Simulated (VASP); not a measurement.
**A VASP 6.6.1 single-point calculation on Cu₂Se**

INCAR

```
ENCUT = 520
GGA = PE
SIGMA = 0.02
PREC = Accurate
NBANDS = 21
LREAL = .FALSE.
NELM = 54
NSW = 0
LASPH = .TRUE.
EDIFF = 1E-7
LCHARG = .FALSE.
ISIF = 2
IBRION = -1
LWAVE = .FALSE.
ISMEAR = -5
```

KPOINTS

```
KPOINTS created by Atomic Simulation Environment
0
Gamma
1 1 2
0 0 0
```

POSCAR

```
Cu Se
 1.0000000000000000
     0.0000000000000000    3.0056814075000000    3.0056814075000000
     3.0056814075000000    0.0000000000000000    3.0056814075000000
     3.0056814075000000    3.0056814075000000    0.0000000000000000
 Cu  Se
   2   1
Cartesian
  1.5028407037500000  1.5028407037500000  1.5028407037500000
  3.0056814075000000  3.0056814075000000  3.0056814075000000
  0.0000000000000000  0.0000000000000000  0.0000000000000000
```

The recommended PBE PAW datasets give the neutral cell 28 valence electrons.

Command

```
mpirun -np 1 vasp_std
```

Standard output (part)

```
POSCAR found type information on POSCAR CuSe
 POSCAR found :  2 types and       3 ions
 LDA part: xc-table for (Slater+PW92), standard interpolation
|     Your reciprocal lattice and k-lattice belong to different lattice       |
|     classes:                                                                |
|        The reciprocal lattice is body-centered cubic,                       |
|        whereas your k-lattice is rhombohedral (trigonal).                   |
|     Results are often still useful ...                                      |
|     EEEEEEE  RRRRRR   RRRRRR   OOOOOOO  RRRRRR      ###     ###     ###     |
|     E        R     R  R     R  O     O  R     R     ###     ###     ###     |
|     E        R     R  R     R  O     O  R     R     ###     ###     ###     |
|     EEEEE    RRRRRR   RRRRRR   O     O  RRRRRR       #       #       #      |
|     E        R    R   R    R   O     O  R    R      ###     ###     ###     |
|     EEEEEEE  R     R  R     R  OOOOOOO  R     R     ###     ###     ###     |
|     IBZKPT: tetrahedron method fails for NKPT<4. NKPT = 2                   |
|       ---->  I REFUSE TO CONTINUE WITH THIS SICK JOB ... BYE!!! <----       |
```

VASP stopped before the first electronic step.

Q: What is wrong with this input?

A: Tetrahedra on too few k points. VASP stopped before the first electronic step.

Time and hardware: the VASP run behind this (3 atoms in its input) lasted 0.9 s of wall time on one MPI rank of Intel Xeon Platinum 8488C. The host was shared with other jobs, which can slow a run.
